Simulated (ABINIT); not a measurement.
Crystal: MoW.

```
CELL_PARAMETERS angstrom
1.57928 -2.23430 0.00000
1.57928 2.23430 0.00000
0.00000 0.00000 4.48659
ATOMIC_POSITIONS crystal
W 0.50761 0.51712 0.50637
Mo 0.00711 0.00345 0.01141
```

The cell comes from a database or a generator and needn't be the stable form of this composition.

The cell isn't the ideal one: atoms moved at random, drawn with an rms of 0.05 Å.

Base run:

| Quantity | Value |
| --- | --- |
| Program | ABINIT 10.8.3 (patched build) |
| Functional | PBEsol |
| Potentials or basis | PseudoDojo NC SR PBEsol v0.4.1 standard |
| Cutoff | 1088 eV |
| k mesh | 10 × 10 × 6 |
| Occupations | fermi-dirac, width 0.05 eV |
| Spin | no spin polarisation |

Its results: band gap on the k mesh none (metal or under the smearing width); pressure -5.3 GPa; largest force 0.384 eV/Å.

The run is repeated on the same cell with these changes: functional from PBEsol to PBE; potentials or basis from PseudoDojo NC SR PBEsol v0.4.1 standard to JTH PAW PBE v2.0; cutoff from 1088 eV to 435 eV. What comes out?

Band gap on the k mesh none (metal or under the smearing width); pressure 2.6 GPa; largest force 0.402 eV/Å.

Wall-clock times with 2 atoms in the input: PBE single point, 59 s on one thread of AMD EPYC 9R45 (Zen 5); PBEsol single point, 6.6 min on one thread of Intel Xeon 6975P-C (Granite Rapids). Launch command: `abinit run.abi > log 2>&1`. Each time covers all that its run computed. The hosts were shared with other jobs, which can slow a run.
